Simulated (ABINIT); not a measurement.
The system is Ag2S.

```
Ag S
1.0
     0.00000    3.12399    3.12399
     3.12399    0.00000    3.12399
     3.12399    3.12399    0.00000
Ag S
2 1
Direct
  0.25000 0.25000 0.25000
  0.75000 0.75000 0.75000
  0.00000 0.00000 0.00000
```

The cell is a database's computed one.

Base run:

- Program: ABINIT 10.8.3 (patched build)
- Functional: rPW86PBE
- Potentials or basis: JTH PAW PBE v2.0
- Cutoff: 544 eV
- k mesh: 7 × 7 × 7
- Occupations: fermi-dirac, width 0.05 eV
- Spin: no spin polarisation

Its results: band gap on the k mesh none (metal or under the smearing width); pressure 4.2 GPa.

Problem. The run is repeated on the same cell with these changes: functional from rPW86PBE to WC. What comes out?

Solution. Band gap on the k mesh none (metal or under the smearing width); pressure -4.8 GPa.

Caveats: the PAW data sets were made with another functional, which shifts forces and pressure a little.

Wall times with 3 atoms in the input: WC band structure, 82 s; rPW86PBE band structure, 2.1 min. They ran on one thread of Arm Neoverse V1. Launch command: `abinit run.abi > log 2>&1`. The times give a sense of scale, and aren't a controlled comparison. The hosts were shared with other jobs.
